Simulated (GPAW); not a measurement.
Be:

```
Be
1.0
     2.28530    0.00000    0.00000
    -1.14265    1.97913    0.00000
     0.00000    0.00000    3.58420
Be
2
Direct
  0.66667 0.33333 0.75000
  0.33333 0.66667 0.25000
```

* Program: GPAW 26.7.0
* Task: relaxation of cell and atoms
* Functional: PBE
* Dispersion: D3
* Potentials or basis: GPAW PAW data sets (gpaw-data 1.2.1)
* Cutoff: 800 eV
* Basis: pw
* k mesh: 11 × 11 × 6
* Occupations: fermi-dirac, width 0.05 eV
* Spin: no spin polarisation

At the start: pressure -6.4 GPa; volume 8.11 Å³/atom.

How do energy, volume and symmetry change on relaxing?

Over 3 steps the energy falls by 9.1 meV/atom and the volume is 7.66 Å³/atom (-5.5 %); space group P6_3/mmc (No. 194, to 0.05 Å).

Step by step:
```csv
step,energy change (eV),largest force (eV/Å),pressure (GPa),volume (Å³)
1,0.0000,0.0000,-6.36,16.21
2,-0.0042,0.0000,-5.62,16.10
3,-0.0181,0.0000,0.29,15.32
```

Final structure:
```
Be
1.0
     2.23907    0.00000    0.00000
    -1.11953    1.93909    0.00000
     0.00000    0.00000    3.52792
Be
2
Direct
  0.66667 0.33333 0.75000
  0.33333 0.66667 0.25000
```

Caveat: the real-space grid changes only in steps as the cell moves; pairwise dispersion overbinds metals, which lowers pressure and volume.

Run time: a run of the PBE+D3 cell relaxation behind this (2 atoms in its input) took 21 s of wall time on one thread of Arm Neoverse V1. The host was shared with other jobs, which can slow a run.
